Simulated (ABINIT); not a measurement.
# HfPbO3 (Pm-3m) in ABINIT: a series of runs

Aim: see how the results for HfPbO3 move with the level of theory and the settings. Levels: r2SCAN, TB-mBJ. Tasks: band structure.

All numbers are computed with ABINIT 10.8.3 (patched build); they aren't measurements. Logs are shortened: lines on timing, memory, paths and dates and some standing lists are left out, and cuts for length are marked. The log counts tension as positive stress, the text compression.

**1. Starting point**

It takes space group Pm-3m (No. 221, cubic). The conventional cell has a = 4.155 Å, b = 4.155 Å, c = 4.155 Å, α = 90.00°, β = 90.00°, γ = 90.00°. Around Pb (site symmetry m-3m) lie 12 O at 2.94 Å. Around Hf (site symmetry m-3m) lie 6 O at 2.08 Å. Around O (site symmetry 4/mmm) lie 2 Hf at 2.08 Å.

The cell comes from a database or a generator and needn't be the stable form of this composition.

**2. Band structure, r2SCAN**

run.abi reads:

```
# Datasets: ground state, then fixed potential
ndtset 2

# Pseudopotentials
pp_dirpath "./"
pseudos "Pb.GGA_PBE-JTH.xml, Hf.GGA_PBE-JTH.xml, O.GGA_PBE-JTH.xml"

# Structure
acell 4.155481 4.155481 4.155481 Angstrom
rprim
     1.0000000000     0.0000000000     0.0000000000
     0.0000000000     1.0000000000     0.0000000000
     0.0000000000     0.0000000000     1.0000000000
ntypat 3
znucl 82 72 8
natom 5
typat 1 2 3 3 3
xred
     0.0000000000     0.0000000000     0.0000000000
     0.5000000000     0.5000000000     0.5000000000
     0.5000000000     0.5000000000     0.0000000000
     0.5000000000     0.0000000000     0.5000000000
     0.0000000000     0.5000000000     0.5000000000

# Plane-wave basis
ecut 761.918815 eV
pawecutdg 50.0

# Exchange and correlation
ixc -497498
usekden 1
pawxcdev 0

# Bands and occupations
occopt 3
tsmear 0.00183747

# SCF cycle
nstep 100

# Output
iomode 3
prtwf 0
prteig 0
prtebands 0
enunit 1
prtden1 1
prtkden1 1

# Dataset 1
kptopt1 1
ngkpt1 7 7 7
nshiftk1 1
shiftk1 0.0 0.0 0.0
nband1 27
tolvrs1 1.0e-7

# Dataset 2: bands along G-X-M-G-R-X
iscf2 -2
getden2 1
getkden2 1
nband2 33
nbdbuf2 4
tolwfr2 1.0e-11
kptopt2 -5
ndivsm2 6
prteig2 1
kptbounds2
     0.0000000000     0.0000000000     0.0000000000
     0.0000000000     0.5000000000     0.0000000000
     0.5000000000     0.5000000000     0.0000000000
     0.0000000000     0.0000000000     0.0000000000
     0.5000000000     0.5000000000     0.5000000000
     0.0000000000     0.5000000000     0.0000000000
```

Potentials or basis: JTH PAW PBE v2.0.

Command:

```console
$ abinit run.abi > log 2>&1
```

run.abo:

```text
.Version 10.8.3 of ABINIT
 DATASET    1 : space group Pm -3 m (#221); Bravais cP (primitive cubic)
================================================================================
 Values of the parameters that define the memory need for DATASET  1.
     intxc =       0    ionmov =       0      iscf =      17    lmnmax =      18
     lnmax =       6     mgfft =      40  mpssoang =       3    mqgrid =    3001
     natom =       5  nloc_mem =       2    nspden =       1   nspinor =       1
    nsppol =       1      nsym =      48    n1xccc =       1    ntypat =       3
    occopt =       3   xclevel =       2
       mpw =        3455          nfft =       64000          nkpt =          20
 PAW method is used; the additional fine FFT grid is defined by:
   mgfftf=        50    nfftf =    125000
================================================================================
================================================================================

 DATASET    2 : space group Pm -3 m (#221); Bravais cP (primitive cubic)
================================================================================
 Values of the parameters that define the memory need for DATASET  2.
     intxc =       0    ionmov =       0      iscf =      -2    lmnmax =      18
     lnmax =       6     mgfft =      40  mpssoang =       3    mqgrid =    3001
     natom =       5  nloc_mem =       2    nspden =       1   nspinor =       1
    nsppol =       1      nsym =      48    n1xccc =       1    ntypat =       3
    occopt =       3   xclevel =       2
       mpw =        3451          nfft =       64000          nkpt =          39
 PAW method is used; the additional fine FFT grid is defined by:
   mgfftf=        50    nfftf =    125000
================================================================================
================================================================================

--------------------------------------------------------------------------------
------------- Echo of variables that govern the present computation ------------
--------------------------------------------------------------------------------
 -outvars: echo values of preprocessed input variables --------
            acell      7.8527210114E+00  7.8527210114E+00  7.8527210114E+00 Bohr
              amu      2.07200000E+02  1.78490000E+02  1.59994000E+01
             ecut      2.80000000E+01 Hartree
           enunit           1
           getden1          0
           getden2          1
          getkden1          0
          getkden2          1
             iscf1         17
             iscf2         -2
              ixc     -497498
           jdtset        1    2
           kptopt1          1
           kptopt2         -5
         kptrlatt        7    0    0      0    7    0      0    0    7
          kptrlen1     5.49690471E+01
          kptrlen2     3.00000000E+01
            natom           5
            nband1         27
            nband2         33
           nbdbuf1          0
           nbdbuf2          4
           ndtset           2
           ndivsm1          0
           ndivsm2          6
            ngfft          40      40      40
          ngfftdg          50      50      50
             nkpt1         20
             nkpt2         39
            nstep         100
             nsym          48
           ntypat           3
           occopt           3
        pawecutdg      5.00000000E+01 Hartree
         pawxcdev           0
        prtebands           0
           prteig1          0
           prteig2          1
          prtkden           1
            prtwf           0
           shiftk1     0.00000000E+00  0.00000000E+00  0.00000000E+00
           shiftk2     5.00000000E-01  5.00000000E-01  5.00000000E-01
          spgroup         221
           tolvrs1     1.00000000E-07
           tolvrs2     0.00000000E+00
           tolwfr1     0.00000000E+00
           tolwfr2     1.00000000E-11
           tsmear      1.83747000E-03 Hartree
            typat      1  2  3  3  3
          usekden           1
[... 766 lines left out ...]
  6.78E-12  2.22E-12  7.37E-12  4.35E-12  4.58E-12  9.40E-12  7.21E-12  5.21E-12
  3.35E-12  8.97E-12  7.60E-12  4.37E-12  6.63E-12  2.52E-10  1.35E-11  1.95E-07
  6.43E-04
 -2.1974E+00 -1.0275E+00 -1.0218E+00 -1.0218E+00 -5.8097E-01 -5.6362E-01
 -5.4516E-01 -5.3074E-01 -5.2962E-01 -5.2962E-01 -5.2884E-01 -5.2210E-01
 -1.8834E-01 -8.3983E-02 -2.1325E-02 -2.1325E-02  3.8536E-03  3.8536E-03
  2.3463E-02  4.9037E-02  4.9037E-02  6.7129E-02  1.7478E-01  2.4516E-01
  2.7885E-01  2.7885E-01  3.5152E-01  3.5152E-01  4.0346E-01  4.7502E-01
  5.0691E-01  5.6379E-01  5.8756E-01

Result for kinetic energy density :

--------------------------------------------------------------------------------
 Total kinetic energy density [Ha/Bohr^3]
)     Maximum=    2.7797E+00  at reduced coord.    0.0000    0.5000    0.5000
)     Minimum=    9.1018E-04  at reduced coord.    0.0000    0.0000    0.0000
   Integrated=    3.2981E+01
--------------------------------------------------------------------------------

--- !ResultsGS
iteration_state: {dtset: 2, }
comment   : Summary of ground state results
lattice_vectors:
- [  7.8527210,   0.0000000,   0.0000000, ]
- [  0.0000000,   7.8527210,   0.0000000, ]
- [  0.0000000,   0.0000000,   7.8527210, ]
lattice_lengths: [   7.85272,    7.85272,    7.85272, ]
lattice_angles: [ 90.000,  90.000,  90.000, ] # degrees, (23, 13, 12)
lattice_volume:   4.8423983E+02
convergence: {deltae:  0.000E+00, res2:  0.000E+00, residm:  9.999E-12, diffor:  0.000E+00, }
etotal    :  -6.59271222E+01
entropy   :   0.00000000E+00
fermie    :   1.35888814E-01
cartesian_stress_tensor: null
pressure_GPa: null
xred      :
- [  0.0000E+00,   0.0000E+00,   0.0000E+00, Pb]
- [  5.0000E-01,   5.0000E-01,   5.0000E-01, Hf]
- [  5.0000E-01,   5.0000E-01,   0.0000E+00,  O]
- [  5.0000E-01,   0.0000E+00,   5.0000E-01,  O]
- [  0.0000E+00,   5.0000E-01,   5.0000E-01,  O]
cartesian_forces: null
force_length_stats: {min: null, max: null, mean: null, }
...

 Integrated electronic density in atomic spheres:
 ------------------------------------------------
 Atom  Sphere_radius  Integrated_density
    1        2.40264         11.23500697
    2        2.41119          9.57719189
    3        1.41465          4.58462312
    4        1.41465          4.58462312
    5        1.41465          4.58462312

================================================================================

 ----iterations are completed or convergence reached----

 Mean square residual over all n,k,spin=   69.014E-13; max=  99.988E-13
 reduced coordinates (array xred) for    5 atoms
       0.000000000000      0.000000000000      0.000000000000
       0.500000000000      0.500000000000      0.500000000000
       0.500000000000      0.500000000000      0.000000000000
       0.500000000000      0.000000000000      0.500000000000
       0.000000000000      0.500000000000      0.500000000000

 cartesian coordinates (angstrom) at end:
    1      0.00000000000000     0.00000000000000     0.00000000000000
    2      2.07774050000000     2.07774050000000     2.07774050000000
    3      2.07774050000000     2.07774050000000     0.00000000000000
    4      2.07774050000000     0.00000000000000     2.07774050000000
    5      0.00000000000000     2.07774050000000     2.07774050000000
 length scales=  7.852721011413  7.852721011413  7.852721011413 bohr
              =  4.155481000000  4.155481000000  4.155481000000 angstroms
 Eigenvalues (   eV  ) for nkpt=  39  k points:
 kpt#   1, nband= 33, wtk=  1.00000, kpt=  0.0000  0.0000  0.0000 (reduced coord)
 -59.79405  -27.80891  -27.80891  -27.80891  -16.13614  -15.45991  -15.45991  -14.39202
 -14.39202  -14.39202  -14.30853  -14.30853   -4.31991   -0.82887   -0.82887   -0.82887
   0.86361    0.86361    0.86361    1.35263    1.35263    1.35263    6.61717    6.61717
   6.61717    8.87049    8.87049    8.87049   10.76011   10.76011   12.26144   12.26144
  12.97017
 kpt#   2, nband= 33, wtk=  1.00000, kpt=  0.0000  0.0833  0.0000 (reduced coord)
 -59.79399  -27.81936  -27.80865  -27.80865  -16.10471  -15.45257  -15.42904  -14.39337
 -14.39337  -14.39194  -14.31657  -14.30521   -4.38973   -0.81374   -0.81374   -0.77797
   0.81734    0.81734    0.84796    1.17373    1.33326    1.33326    6.62072    6.75179
   6.75179    8.43907    8.83912    8.83912   10.78323   11.04093   12.33357   12.49722
  13.28940
 kpt#   3, nband= 33, wtk=  1.00000, kpt=  0.0000  0.1667  0.0000 (reduced coord)
 -59.79384  -27.84770  -27.80793  -27.80793  -16.02680  -15.43197  -15.33478  -14.39703
 -14.39703  -14.39157  -14.33910  -14.29523   -4.56494   -0.77172   -0.77172   -0.76887
   0.67911    0.67911    0.80516    0.86134    1.30600    1.30600    6.63047    7.09153
   7.09153    7.55052    8.78038    8.78038   10.83832   11.67240   12.54965   12.82176
[... 203 lines left out ...]
   7.30386    7.78905    9.45481    9.47859   11.71080   13.42425   14.40096   15.99633
  16.11561
 kpt#  38, nband= 33, wtk=  1.00000, kpt=  0.0625  0.5000  0.0625 (reduced coord)
 -59.79312  -27.96016  -27.81075  -27.81066  -15.77337  -15.31810  -14.82290  -14.43943
 -14.40427  -14.40234  -14.39206  -14.21495   -5.14682   -2.28172   -0.73818   -0.44776
  -0.03478    0.08674    0.76362    1.10615    1.25302    1.74415    4.92824    6.83779
   7.42896    7.64431    9.50514    9.53403   11.17404   13.06021   13.95196   15.59491
  15.97412
 kpt#  39, nband= 33, wtk=  1.00000, kpt=  0.0000  0.5000  0.0000 (reduced coord)
 -59.79319  -27.96056  -27.80498  -27.80498  -15.80906  -15.33681  -14.83464  -14.44219
 -14.41183  -14.41183  -14.39038  -14.20720   -5.12492   -2.28530   -0.58028   -0.58028
   0.10486    0.10486    0.63846    1.33436    1.33436    1.82667    4.75588    6.67116
   7.58799    7.58799    9.56535    9.56535   10.97865   12.92587   13.79365   15.34139
  15.98845

== END DATASET(S) ==============================================================
================================================================================

 -outvars: echo values of variables after computation  --------
            acell      7.8527210114E+00  7.8527210114E+00  7.8527210114E+00 Bohr
           etotal1    -6.5927122162E+01
            fcart1    -0.0000000000E+00 -0.0000000000E+00 -0.0000000000E+00
                      -0.0000000000E+00 -0.0000000000E+00 -0.0000000000E+00
                      -0.0000000000E+00 -0.0000000000E+00 -0.0000000000E+00
                      -0.0000000000E+00 -0.0000000000E+00 -0.0000000000E+00
                      -0.0000000000E+00 -0.0000000000E+00 -0.0000000000E+00
           strten1     1.6443143054E-04  1.6443143054E-04  1.6443143054E-04
                       0.0000000000E+00  0.0000000000E+00  0.0000000000E+00
           xangst      0.0000000000E+00  0.0000000000E+00  0.0000000000E+00
                       2.0777405000E+00  2.0777405000E+00  2.0777405000E+00
                       2.0777405000E+00  2.0777405000E+00  0.0000000000E+00
                       2.0777405000E+00  0.0000000000E+00  2.0777405000E+00
                       0.0000000000E+00  2.0777405000E+00  2.0777405000E+00
             xred      0.0000000000E+00  0.0000000000E+00  0.0000000000E+00
                       5.0000000000E-01  5.0000000000E-01  5.0000000000E-01
                       5.0000000000E-01  5.0000000000E-01  0.0000000000E+00
                       5.0000000000E-01  0.0000000000E+00  5.0000000000E-01
                       0.0000000000E+00  5.0000000000E-01  5.0000000000E-01
 Calculation completed.
```

Run time: 12 min. Hardware: 1 thread of Arm Neoverse V2, shared host; peak memory 0.23 GiB.

What came out:

```yaml
Free_energy: -1793.9684 eV
Pressure: -4.8 GPa
Band_gap_on_the_k_mesh: 3.17 eV, indirect (least direct gap 3.28 eV)
Band_gap_along_the_path: 2.88 eV, indirect (least direct gap 2.93 eV)
Valence_electrons_inside_the_program's_atomic_spheres: Pb 11.23; Hf 9.58; O 4.58
```

Levels at the corners of the path, in eV from the valence-band top:
```
point  band 20  band 21  band 22  band 23  band 24  band 25
    Γ    -0.52    -0.52    -0.52     4.74     4.74     4.74
    X    -0.54    -0.54    -0.05     2.88     4.80     5.71
    M    -1.55    -1.10     0.00     4.89     4.93     4.93
    Γ    -0.52    -0.52    -0.52     4.74     4.74     4.74
    R    -0.03    -0.03    -0.03     6.24     6.24     6.24
    X    -0.54    -0.54    -0.05     2.88     4.80     5.71
```

Caveat: the PAW data sets were made with another functional, which shifts forces and pressure a little; spin-orbit coupling is left out, which as a rule narrows the gap of such compounds by several tenths of an eV; the mesh misses the band edges, which the band path finds closer together. r2SCAN opens gaps a little over a GGA but as a rule still falls short of measured ones.

**3. Band structure, TB-mBJ**

Edit run.abi of step 2 so:

```diff
@@ -5,3 +5,3 @@
 pp_dirpath "./"
-pseudos "Pb.GGA_PBE-JTH.xml, Hf.GGA_PBE-JTH.xml, O.GGA_PBE-JTH.xml"
+pseudos "Pb.LDA_PW-JTH.xml, Hf.LDA_PW-JTH.xml, O.LDA_PW-JTH.xml"
 
@@ -29,3 +29,3 @@
 # Exchange and correlation
-ixc -497498
+ixc -208012
 usekden 1
@@ -39,2 +39,5 @@
 nstep 100
+diemix 0.3
+optforces 0
+optstress 0
 
@@ -51,3 +54,3 @@
 kptopt1 1
-ngkpt1 7 7 7
+ngkpt1 5 5 5
 nshiftk1 1
@@ -65,3 +68,3 @@
 kptopt2 -5
-ndivsm2 6
+ndivsm2 8
 prteig2 1
```

Potentials or basis: JTH PAW LDA v2.0.

Command:

```console
$ abinit run.abi > log 2>&1
```

Run time: 15 min. Hardware: 1 thread of Arm Neoverse V2, shared host; peak memory 0.28 GiB.

It converged, with:

- Band gap on the k mesh: 4.15 eV, direct
- Band gap along the path: 3.59 eV, direct
- Valence electrons inside the program's atomic spheres: Pb 11.24; Hf 9.45; O 4.67

Levels at the corners of the path, in eV from the valence-band top:
```tsv
point	band 18	band 19	band 20	band 21	band 22	band 23	band 24	band 25	band 26	band 27
Γ	-1.03	-1.03	-0.73	-0.73	-0.73	5.57	5.57	5.57	7.44	7.44
X	-1.79	-1.21	-0.72	-0.72	0.00	3.59	5.64	6.21	6.21	8.32
M	-1.88	-1.88	-1.29	-1.26	-0.13	5.42	5.42	5.52	7.66	7.66
Γ	-1.03	-1.03	-0.73	-0.73	-0.73	5.57	5.57	5.57	7.44	7.44
R	-4.06	-4.06	-0.15	-0.15	-0.15	6.77	6.77	6.77	9.14	9.14
X	-1.79	-1.21	-0.72	-0.72	0.00	3.59	5.64	6.21	6.21	8.32
```

Caveat: the constant c of TB-mBJ comes from the pseudo density here, which moves gaps by up to 0.3 eV between sets of potentials; the PAW data sets were made with another functional, which shifts forces and pressure a little; spin-orbit coupling is left out, which as a rule narrows the gap of such compounds by several tenths of an eV; the mesh misses the band edges, which the band path finds closer together.
